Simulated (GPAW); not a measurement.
Runs of GPAW 26.7.0 on SnS2 (Berndtite-2T). It takes space group P-3m1 (No. 164, trigonal). Conventional cell: a = 3.639 Å, b = 3.639 Å, c = 5.868 Å, α = 90.00°, β = 90.00°, γ = 120.00°. Sn (site symmetry -3m) has 6 S at 2.56 Å as nearest neighbours. S (site symmetry 3m) has 3 Sn at 2.56 Å as nearest neighbours. 

```csv
task,level,potentials or basis,cell,k mesh,cutoff (eV),smearing,k mesh for the Wannier functions,dis froz max,extra bands,num iter,band path,mesh quality,gap on the mesh (eV),pressure (GPa),largest force (eV/Å)
wannier90,PBE,"GPAW PAW data sets (gpaw-data 1.2.1), newer versions, pw",as given,8 × 8 × 5,600,fermi-dirac 0.05 eV,6 × 6 × 5,0.5,6,0,"GMKGALHA,LM,KH",not flagged,1.47,4.0,0.21
Born charges,PBE+D3(BJ),"GPAW PAW data sets (gpaw-data 1.2.1), pw",relaxed,5 × 5 × 3,510,fermi-dirac 0.01 eV,-,-,-,-,-,coarse,(b),0.0,-
single point,PBE,"GPAW PAW data sets (gpaw-data 1.2.1), pw","atoms moved at random, drawn with an rms of 0.05 Å",8 × 8 × 5,600,fermi-dirac 0.05 eV,-,-,-,-,-,not flagged,1.46,4.7,0.89
single point,PBE,"GPAW PAW data sets (gpaw-data 1.2.1), pw",as given,8 × 8 × 5,600,fermi-dirac 0.05 eV,-,-,-,-,-,not flagged,1.47,4.0,(a)
electron localisation function,PBE,"GPAW PAW data sets (gpaw-data 1.2.1), pw",as given,5 × 5 × 3,510,fermi-dirac 0.01 eV,-,-,-,-,-,coarse,1.47,3.9,0.19
```

Alike in all rows: no spin polarisation.

Estimate the missing entries.

(a) 0.22; (b) 1.31.

Caveats: spin-orbit coupling is left out, which moves the levels of the heavy elements; an odd mesh through Γ misses points on the zone boundary, where band edges often lie (some runs); this functional lacks dispersion, which binds the layers, so the pressure and a relaxed spacing across them are unreliable (some runs); the cutoff is short for stress and forces, so pressures can be off by a GPa or more (some runs); the LO-TO splitting is left out (some runs).

A k mesh can miss the band edges, and the runs leave out spin-orbit coupling on Sn.

Timing: 5 timed runs behind this (inputs of 3 atoms) took 5 s to 6.5 min of wall time each (median 2 min), on one thread of various AMD EPYC, Arm Neoverse and Intel Xeon processors. The hosts were shared with other jobs, which can slow a run.
